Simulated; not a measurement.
**Tl: the effect of functional**

Crystal: Tl.

```
CELL_PARAMETERS angstrom
3.50864 0.00000 0.00000
-1.75432 3.03857 0.00000
0.00000 0.00000 11.26560
ATOMIC_POSITIONS crystal
Tl 0.66667 0.33333 0.75000
Tl 0.00000 0.00000 0.50000
Tl 0.33333 0.66667 0.25000
Tl 0.00000 0.00000 0.00000
```

Alike in all runs:

- Program: an electronic-structure code
- Task: band structure
- Potentials or basis: all-electron LAPW, scalar-relativistic
- Cutoff: 147 eV (chosen from the basis error)
- Basis error allowed: 0.002 eV/atom
- k mesh: 9 × 9 × 3
- Occupations: fermi-dirac, width 0.05 eV
- Spin: no spin polarisation

```csv
functional,pressure (GPa)
PBEsol,-1.7
LDA,-3.3
r2SCAN,-0.1
PBE,?
```

Question: What does the run with functional PBE give?

Answer: Pressure 1.2 GPa.

Run times: 4 timed runs behind this (inputs of 4 atoms) needed 23 to 29 s of wall time each, on 2 threads of AMD EPYC 7R13 (Zen 3). The hosts were shared, and the program was a development build.
